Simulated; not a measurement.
**Exchange couplings of LiO (Pm-3m)**

```
Li O
1.0
     2.53812    0.00000    0.00000
     0.00000    2.53812    0.00000
     0.00000    0.00000    2.53812
Li O
1 1
Direct
  0.50000 0.50000 0.50000
  0.00000 0.00000 0.00000
```

The geometry is a structure from the Materials Project, held fixed and not relaxed.

Settings: PBEsol, 12×12×12 k mesh, Fermi–Dirac smearing of 0.05 eV. AE-PAW is all-electron PAW on datasets made for the crystal. Site moments are integrated in spheres about the atoms. Start moments (μB): O2 1.

Site moments (μB): Li1 -0.01, O2 0.96. Cell moment 0.99 μB.

Couplings come from the force theorem (directions of the magnetic atoms constrained, all else relaxed) on a 12×12×12 mesh, with E = −Σ J e_i·e_j over ordered pairs of unit vectors, so positive J favours parallel moments.

| pair | count | J AE-PAW (meV) | J, frozen-core files (meV) |
| --- | --- | --- | --- |
| O2–O at 2.54 Å | 6 | +65.61 | +67.02 |
| O2–O at 3.59 Å | 12 | -17.77 | -18.28 |
| O2–O at 4.40 Å | 8 | +5.78 | +5.98 |
| O2–O at 5.08 Å | 6 | +1.56 | +1.39 |
| O2–O at 5.68 Å | 24 | -0.15 | -0.08 |
| O2–O at 6.22 Å | 24 | +0.15 | +0.13 |
| O2–O at 7.18 Å | 12 | +0.12 | +0.12 |
| O2–O at 7.61 Å, set 1 | 6 | -7.02 | -7.22 |
| O2–O at 7.61 Å, set 2 | 24 | -0.19 | -0.20 |
| O2–O at 8.03 Å | 24 | +1.67 | +1.73 |
| O2–O at 8.42 Å | 24 | -0.22 | -0.24 |
| O2–O at 8.79 Å | 8 | +0.07 | +0.08 |
| O2–O at 9.15 Å | 24 | -0.03 | -0.04 |
| O2–O at 9.50 Å | 48 | -0.09 | -0.09 |
| O2–O at 10.15 Å | 6 | -2.20 | -2.24 |
| O2–O at 10.46 Å, set 1 | 24 | +0.63 | – |
| O2–O at 10.46 Å, set 2 | 24 | +0.05 | – |

Pairs at one distance with different couplings are listed as sets.

**Question.** What ordering temperature follows for classical moments?

**Answer.** 1720 K in mean field, and 447 K by Tyablikov's decoupling, from all shells, not only those listed. Mean field overestimates it as a rule, and the couplings show only that this order is stable against small turns, not that no other order lies lower.

The couplings come from one mesh, and their convergence in k wasn't tested.

The runs typed with the search for lower states off end where their start leads. The program couldn't verify every level among the many empty bands that the force theorem sums over. These are results for the start and cell typed. The real compound can order otherwise, in a larger cell, or not at all, since semilocal functionals at zero temperature often overstate magnetism.

Cost: of two timed runs behind this (inputs of 2 atoms), the shorter needed 17 s of wall time and the longer 18 s, on 2 threads of Arm Neoverse V2. Launch command: `dft run input.yaml --threads 2 --pin off --max-ram 5120MiB --backend cpu --events-out ev --progress --plain --runs-dir out`. The hosts were shared, so the times are rough. The program was a development build.
